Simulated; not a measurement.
A 5-atom cell of Li2PdO2 started from a crystallographic database, relaxed with r2SCAN: 4 runs, each a construction of maximally localised Wannier functions. Space group Immm (No. 71), orthorhombic; a = 2.991 Å, b = 3.743 Å, c = 9.204 Å in the conventional setting, 10.30 Å³ an atom. Li has 4 O at 1.93–2.02 Å; Pd has 4 O at 2.04 Å; O has 4 Li at 1.93–2.02 Å and 2 Pd at 2.04 Å. The values are computed, spin-unpolarised, and not measurements.

```xyz
5
Lattice="-1.4957 1.8713 4.6019 1.4957 -1.8713 4.6019 1.4957 1.8713 -4.6019" Properties=species:S:1:pos:R:3 pbc="T T T"
Li    0.0000    0.0000    2.7529
Li    0.0000    0.0000    6.4509
Pd    0.0000    0.0000    0.0000
O     1.4957    0.0000    1.3883
O     0.0000    1.8713    3.2136
```

Windows count from the top of the filled bands; a dash means that no such window was set (without an outer window there is no disentanglement). Rows marked drawn have settings drawn at random (some not listed).

| functional | SCF mesh | trial orbitals | functions | mesh | window (eV) | frozen (eV) | settings | Ω total (Å²) | Ω invariant (Å²) | largest spread (Å²) | least projectability | interpolation miss of the model's filled bands (eV, to the nearest computed level) |
| --- | --- | --- | --- | --- | --- | --- | --- | --- | --- | --- | --- | --- |
| PBE | 8×8×8 | Pd d, O p | 11 | 8×8×8 | – | – | drawn | 9.94 | 9.64 | 1.23 | 0.66 | 0.002 |
| r2SCAN | 8×8×8 | Pd d, O p | 11 | 8×8×8 | – | – | chosen | 9.67 | 9.40 | 1.18 | 0.68 | 0.002 |
| PBE | 8×8×8 | Pd d, O p | 11 | 4×4×4 | – | – | drawn | 9.42 | 9.12 | 1.13 | 0.66 | 0.038 |
| PBE | 8×8×8 | Pd d, O p | 11 | 8×8×8 | -16.6 to +3.9 | – | drawn | 9.74 | 9.50 | 1.18 | 0.66 | 0.238 |

The runs are scalar-relativistic, without spin-orbit coupling.

Run times: 4 timed runs behind this (inputs of 5 atoms) took 4.5 to 23 s of wall time each, on 2 threads of AMD EPYC 7R13 (Zen 3). Launch command: `dft run input.yaml --threads 2 --pin off --max-ram 20275MiB --backend cpu --events-out ev --progress --plain --runs-dir out`. The hosts were shared, and the program was a development build.
